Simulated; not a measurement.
**LaP under changes of volume**

One of the cells (27.339 Å³/atom); the others are scaled copies at fixed shape and fractional positions:

```xyz
2
Lattice="0.0000 3.0125 3.0125 3.0125 0.0000 3.0125 3.0125 3.0125 0.0000" Properties=species:S:1:pos:R:3 pbc="T T T"
La    0.0000    0.0000    0.0000
P     3.0125    3.0125    3.0125
```

```yaml
Program: an electronic-structure code
Functional: LDA
Potentials_or_basis: built-in PAW
Cutoff: "420 eV (not typed: the program's choice for these potentials)"
k_mesh: 8 × 8 × 8
Occupations: fermi-dirac, width 0.05 eV
Spin: no spin polarisation
```

| volume (Å³/atom) | energy over the lowest point (meV/atom) | pressure (GPa) |
| --- | --- | --- |
| 25.699 | 2.22 | 1.5 |
| 26.245 | 0.00 | -0.2 |
| 26.792 | 3.41 | -1.8 |
| 27.339 | ? | ? |
| 27.886 | 25.04 | -4.5 |
| 28.432 | 42.40 | -5.7 |
| 28.979 | 63.58 | -6.7 |

**Question.** What does the run at 27.339 Å³/atom give?

**Answer.** Energy over the lowest point 11.90 meV/atom; pressure -3.2 GPa.

Worked out: A Birch-Murnaghan fit of order 3 (a polynomial in V^(-2/3)) to the other rows has its minimum at 26.18 Å³/atom with B0 = V·E''(V) = 80 GPa and B' = 3.6. It gives 11.91 meV/atom at 27.339 Å³/atom, against the run's 11.90, and -dE/dV = -3.2 GPa, against -3.2.

Energies are extrapolated to zero smearing.

Caveats: the PAW data sets come from PBE, with cores solved anew for the run's functional, which leaves a small shift of forces and pressure.

Timing: 7 timed runs behind this (LDA single point; inputs of 2 atoms) took 0.84 to 1.2 s of wall time each (median 0.86 s), on 2 threads of Arm Neoverse V1. Launch command: `dft run input.yaml --threads 2 --pin off --max-ram 5632MiB --backend cpu --events-out ev --progress --plain --runs-dir out`. The hosts were shared, so the times are rough. The program was a development build.
